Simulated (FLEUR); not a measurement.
## TaCuN2: band structure with PBEsol

Crystal: TaCuN2.

```
CELL_PARAMETERS angstrom
1.56800 0.90529 5.81267
-1.56800 0.90529 5.81267
0.00000 -1.81057 5.81267
ATOMIC_POSITIONS crystal
Ta 0.50000 0.50000 0.50000
Cu 0.00000 0.00000 0.00000
N 0.88100 0.88100 0.88100
N 0.11900 0.11900 0.11900
```

```json
{
  "Program": "FLEUR MaX-R8.1 (later development tree)",
  "Task": "band structure",
  "Functional": "PBEsol",
  "Potentials or basis": "all-electron",
  "Basis": "FLAPW",
  "Kmax": "5.41 1/bohr",
  "k mesh": "10 × 10 × 10",
  "Occupations": "fermi-dirac, width 0.05 eV",
  "Spin": "no spin polarisation",
  "Gmax": "16.8 1/bohr",
  "Muffin-tin radii": "Ta 2.15, Cu 2.3, N 1.33 bohr",
  "lmax": "Ta 9, Cu 9, N 8",
  "lnonsphr": "Ta 9, Cu 9, N 8",
  "Local orbitals a species": "Ta 4, Cu 5, N 3",
  "Max iterations": "60",
  "Mixing factor": "0.05",
  "Mixer": "Anderson",
  "Mixer history": "15",
  "Density convergence": "1e-05 me/bohr^3"
}
```

The band gap on the k mesh is 0.93 eV, indirect (least direct gap 1.38 eV). The band gap along the path is 0.84 eV, indirect (least direct gap 1.38 eV). The valence electrons inside the program's atomic spheres are Ta 23.81; Cu 17.85; N 3.12 (radii Ta 2.15, Cu 2.3, N 1.33 bohr).

Levels at the corners of the path, in eV from the valence-band top:
```tsv
point	band 24	band 25	band 26	band 27	band 28	band 29	band 30	band 31	band 32	band 33
Γ	-1.90	-1.67	-1.67	-0.45	-0.45	1.36	1.63	1.63	4.44	7.78
L	-2.45	-1.40	-1.13	-1.09	-0.36	1.05	3.16	3.43	3.97	5.09
B1	-1.97	-1.79	-1.70	-0.81	-0.71	1.07	3.73	4.12	4.16	5.22
B	-1.97	-1.79	-1.70	-0.81	-0.71	1.07	3.73	4.12	4.16	5.22
Z	-2.04	-1.89	-1.89	0.00	0.00	1.59	1.59	2.64	4.06	7.54
Γ	-1.90	-1.67	-1.67	-0.45	-0.45	1.36	1.63	1.63	4.44	7.78
X	-1.96	-1.78	-1.76	-0.77	-0.72	1.02	3.92	4.05	4.29	5.04
Q	-1.96	-1.78	-1.76	-0.77	-0.72	1.02	3.92	4.05	4.29	5.04
F	-1.90	-1.82	-1.61	-1.40	-0.90	2.16	2.61	2.86	3.46	5.65
P1	-2.32	-1.41	-1.36	-1.31	-0.80	1.55	2.78	3.27	3.45	5.71
Z	-2.04	-1.89	-1.89	0.00	0.00	1.59	1.59	2.64	4.06	7.54
L	-2.45	-1.40	-1.13	-1.09	-0.36	1.05	3.16	3.43	3.97	5.09
P	-2.32	-1.41	-1.36	-1.31	-0.80	1.55	2.78	3.27	3.45	5.71
```

Core levels (eV from the Fermi level):
```tsv
atom	levels
1 Ta	1s1/2 -67249.9, 2s1/2 -11543.0, 2p1/2 -11031.3, 2p3/2 -9761.7, 3s1/2 -2640.2, 3p1/2 -2413.0, 3p3/2 -2139.7, 4s1/2 -534.1, 3d3/2 -1756.1, 3d5/2 -1696.5, 4p1/2 -440.5, 4p3/2 -377.5, 4d3/2 -223.7, 4d5/2 -212.1
2 Cu	1s1/2 -8838.0, 2s1/2 -1058.4, 2p1/2 -927.2, 2p3/2 -906.7
3 N	1s1/2 -373.9
4 N	1s1/2 -373.9
```

It took 7.4 min on 4 MPI ranks on Arm Neoverse V1, on a shared host.

Caveat: spin-orbit coupling is left out, which moves the levels of the heavy elements; the mesh misses the band edges, which the band path finds closer together.
